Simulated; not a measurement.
**GaIr: computed properties**

Theory: DFT r2SCAN, scalar-relativistic, plane waves, PAW.

Settings: cutoff 500 eV, Γ-centred mesh 14×14×14 on the computed 2-atom cell, Gaussian smearing of 0.10 eV; no spin polarisation.

The structure is relaxed at this level of theory with its symmetry kept. Whether it is the stable form of this composition wasn't checked.

```
CELL_PARAMETERS angstrom
3.02614 0.00000 0.00000
0.00000 3.02614 0.00000
0.00000 0.00000 3.02614
ATOMIC_POSITIONS crystal
Ga 0.00000 0.00000 0.00000
Ir 0.50000 0.50000 0.50000
```

```
Space group                                                       : Pm-3m (No. 221)
Volume per atom                                                   : 93.5 bohr³
Formation energy from the elements' standard states (uncorrected) : -0.430 eV/atom
Generalised Kohn–Sham band gap                                    : none (metal)
Density of states at the Fermi level                              : 0.46 states/eV per cell
Löwdin character within 0.5 eV of the Fermi level                 : Ir 5d 68 %, Ga 4p 17 %, Ga 4s 8 %
Bulk modulus                                                      : 244 GPa
Its pressure derivative                                           : 4.9
Bader charges (e)                                                 : Ga (1 in the cell) 0.87, Ir (1 in the cell) -0.87
```

Spin-orbit coupling is left out, which matters for the bands of heavy elements.

Cost: 11 of the runs behind this needed 5.8 to 46 s of wall time each (median 8 s), on 1 to 4 threads of Arm Neoverse V2 (where recorded). For example: r2SCAN single point (8 runs), 7.4 to 31 s each on one thread; r2SCAN cell relaxation, 44 s on one thread. Each time covers all that its run computed. Some hosts were shared, so the times are rough. The program was a development build.
